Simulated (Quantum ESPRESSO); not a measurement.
NbB2 under changes of volume

One of the cells (9.089 Å³/atom); the others are scaled copies at fixed shape and fractional positions:

```
Nb B
1.0
     3.08600    0.00000    0.00000
    -1.54300    2.67255    0.00000
     0.00000    0.00000    3.30600
Nb B
1 2
Direct
  0.00000 0.00000 0.00000
  0.66667 0.33333 0.50000
  0.33333 0.66667 0.50000
```

```yaml
Program: Quantum ESPRESSO 7.5
Functional: PBEsol
Potentials_or_basis: PseudoDojo 0.4.1 SR PBEsol standard
Cutoff: 1116 eV
Density_cutoff: 4463 eV
k_mesh: 10 × 10 × 8
Occupations: fermi-dirac, width 0.05 eV
Spin: no spin polarisation
```

```csv
volume (Å³/atom),energy over the lowest point (meV/atom),pressure (GPa)
8.543,?,?
8.725,17.15,14.5
8.907,4.74,7.4
9.089,0.00,1.0
9.271,2.20,-4.8
9.452,10.69,-10.1
9.634,24.88,-14.9
```

Task: What does the run at 8.543 Å³/atom give?

Result: Energy over the lowest point 38.04 meV/atom; pressure 22.4 GPa.

Worked out: A Birch-Murnaghan fit of order 3 (a polynomial in V^(-2/3)) to the other rows has its minimum at 9.12 Å³/atom with B0 = V·E''(V) = 302 GPa and B' = 3.9 at fixed shape and positions, which overstates the stiffness. It gives 38.05 meV/atom at 8.543 Å³/atom, against the run's 38.04, and -dE/dV = 22.4 GPa, against 22.4.

Energies are extrapolated to zero smearing.

Cost: 7 timed runs behind this (PBEsol single point; inputs of 3 atoms) needed 21 to 24 s of wall time each (median 24 s), on one thread of Intel Xeon at 2.6 GHz (Ice Lake). Launch command: `OMP_NUM_THREADS=1 pw.x -in pw.in > pw.out`. The hosts were shared, so the times are rough.
